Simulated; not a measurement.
# Stiffness of SrCd from strained cells

```xyz
2
Lattice="4.0030 0.0000 0.0000 0.0000 4.0030 0.0000 0.0000 0.0000 4.0030" Properties=species:S:1:pos:R:3 pbc="T T T"
Sr    2.0015    2.0015    2.0015
Cd    0.0000    0.0000    0.0000
```

Atom numbers follow the list: Sr1, Cd2.

The cell is COD entry 2310286, as deposited and not checked against the literature; nothing was relaxed.

Computed with an electronic-structure code, DFT, PBE, all-electron LAPW, scalar-relativistic.

Settings: a Γ-centred 10×10×10 k mesh, Fermi–Dirac smearing of 0.08 eV, basis error target 0.5 meV/atom, no spin polarisation.

The unstrained cell is at 1.42 GPa. Large strains and very small stresses are left out. Each strain is applied once, with fractional coordinates held (clamped ions), and σ below is the change of stress, positive in tension. One finite strain gives stress–strain coefficients at this pressure with an error of the order of the strain times third-order constants, a few per cent for each per cent of strain. In a metal the k mesh adds noise of tens of per cent to soft shears.

(1) With z strained by -1.5 % at fixed volume, the run gives σzz − σxx = -0.61 GPa and εzz − εxx = -0.0226. Which stiffness follows?

(2) Scaling the volume by 0.9700 and 1.0300 gives 2.40 GPa and 0.59 GPa. Combine this with the best C11 − C12 to estimate C11 and C12.

Answers

(1) C11 − C12 = (σzz − σxx)/(εzz − εxx) = 27 GPa.

(2) B = −ΔP/Δln V = 30.1 GPa = (C11 + 2 C12)/3; with C11 − C12 = 27.2 GPa, C11 = B + (2/3)(C11 − C12) = 48 GPa and C12 = B − (C11 − C12)/3 = 21 GPa.

Timing: 4 timed runs behind this (inputs of 2 atoms) needed 14 to 35 s of wall time each, on one thread of Arm Neoverse V1 (where recorded). Launch command: `dft run input.yaml --threads 1 --pin off --max-ram 2048MiB --backend cpu --events-out ev --progress --plain --runs-dir out`. Some hosts were shared, so the times are rough. The program was a development build.
